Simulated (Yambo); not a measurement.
InP: optical spectrum with PBEsol

The system is InP.

```xyz
4
Lattice="4.1681 0.0000 0.0000 -2.0841 3.6097 0.0000 0.0000 0.0000 6.8400" Properties=species:S:1:pos:R:3 pbc="T T T"
In    0.0000    2.4065    0.0013
In    2.0841    1.2032    3.4213
P     0.0000    2.4065    2.5637
P     2.0841    1.2032    5.9837
```

Measurements of this composition are mostly on another form, of space group No. 216.

```json
{"Program": "Yambo 5.3.0", "Task": "optical spectrum", "Functional": "PBEsol", "Potentials or basis": "PseudoDojo 0.4.1 SR PBEsol standard", "Cutoff": "952 eV", "Density cutoff": "3810 eV", "k mesh": "9 × 9 × 6", "Occupations": "fixed", "Spin": "no spin polarisation", "k mesh of the self-consistent run": "9 × 9 × 6", "Direction of the field or of q to 0": "z", "Broadening": "0.2 eV", "Kernel": "Hartree (RPA with local fields)", "Top of the energy range": "10 eV", "Energy points": "300", "Correction of the levels": "none", "Bands in the response": "33", "Cutoff of the response matrix": "4 Ry"}
```

```yaml
Band_gap_on_the_k_mesh_mean-field_level: 0.56 eV, direct
Absorption_peak: 3.88 eV
Electronic_dielectric_constant_along_the_field: 12.30
Electronic_dielectric_constant_along_the_field_independent_particles: 13.50
```

Dielectric function (along the field direction of the input):
| energy (eV) | real part | imaginary part |
| --- | --- | --- |
| 0.27 | 12.60 | 1.57 |
| 0.77 | 9.19 | 4.10 |
| 1.27 | 10.76 | 1.63 |
| 1.77 | 10.78 | 3.92 |
| 2.31 | 12.98 | 4.20 |
| 2.81 | 14.10 | 10.20 |
| 3.31 | 8.52 | 14.93 |
| 3.85 | 2.97 | 16.71 |
| 4.35 | -0.61 | 8.84 |
| 4.85 | 0.82 | 9.42 |
| 5.38 | -2.45 | 8.63 |
| 5.89 | -2.69 | 7.13 |
| 6.39 | -2.49 | 5.18 |
| 6.92 | -2.64 | 4.04 |
| 7.42 | -1.95 | 3.06 |
| 7.93 | -1.53 | 2.90 |
| 8.46 | -1.95 | 2.45 |
| 8.96 | -1.82 | 2.00 |
| 9.46 | -1.40 | 1.41 |
| 10.00 | -1.09 | 1.31 |

It took 30 min on 1 thread of Intel(R) Xeon(R) Processor @ 2.50GHz (Skylake/Cascade Lake), on a shared host.

Caveat: these spectra lack excitons; spin-orbit coupling is left out, which moves the levels of the heavy elements; an odd mesh through Γ misses points on the zone boundary, where band edges often lie.
